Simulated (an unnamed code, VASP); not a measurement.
# Two plane-wave programs on ZrS

File INCAR:

```
PREC = Accurate ; ENCUT = 600
EDIFF = 1E-6 ; ISMEAR = 0
SIGMA = 0.1 ; LREAL = F
LASPH = T ; NELM = 100
ALGO = Normal ; ISIF = 3
LWAVE = F ; LCHARG = F
GGA = PE ; IBRION = 2
NSW = 100 ; EDIFFG = -0.005
```

The input KPOINTS:

```
regular mesh
0
Gamma
  14 14 14
```

The input POSCAR:

```
ZrS
1.0
    0.0000000000      2.6250000000      2.6250000000
    2.6250000000      0.0000000000      2.6250000000
    2.6250000000      2.6250000000      0.0000000000
Zr S
1 1
Direct
    0.0000000000      0.0000000000      0.0000000000
    0.5000000000      0.5000000000      0.5000000000
```

Input for the unnamed code:

```yaml
crystal:
  lattice:
    - [0.0, 2.625, 2.625]
    - [2.625, 0.0, 2.625]
    - [2.625, 2.625, 0.0]
  atoms:
    - { symbol: Zr, position: [0.0, 0.0, 0.0] }
    - { symbol: S, position: [0.5, 0.5, 0.5] }
basis:
  ecutwfc: 420
kpoints:
  mp_grid: { grid: [14, 14, 14] }
hamiltonian:
  xc: pbe
scf:
  occupations: { method: gaussian, width: 0.1 }
output:
  forces: true
  stress: true
  eigenvalues: true
relax:
  adjacent_minimum: "off"
  f_tol: 0.005
  max_steps: 80
  cell: { stress_tol: 0.05 }
```

Alike in both runs: task relaxation of cell and atoms; functional PBE; k mesh 14 × 14 × 14; occupations gaussian, width 0.1 eV; no spin polarisation.

|  | VASP | unnamed code |
| --- | --- | --- |
| version | VASP 6.6.1 | unnamed code |
| potentials or method | VASP PAW PBE potentials, release 64 (Zr_sv, S) | scalar-relativistic, plane waves, PAW |
| plane-wave cutoff (eV) | 600 | 420 |
| valence electrons in the cell | 18 | 18 |

|  | VASP | unnamed code | unnamed code less VASP |
| --- | --- | --- | --- |
| gap on the k mesh at the Fermi level, each at its own relaxed structure (eV) | none | none | - |
| relaxed volume (Å³/atom) | 17.87 | 17.87 | -0.006 |
| relaxed cell length with the largest relative difference (Å) | 3.698 | 3.697 | -0.0004 |
| energy change over the relaxation (meV/atom) | -1 | -1 | -0.1 |

A gap of «none» marks a metal or a gap that the smearing closes.

Caveats: the bands computed are all filled at some k points, so no gap is given.
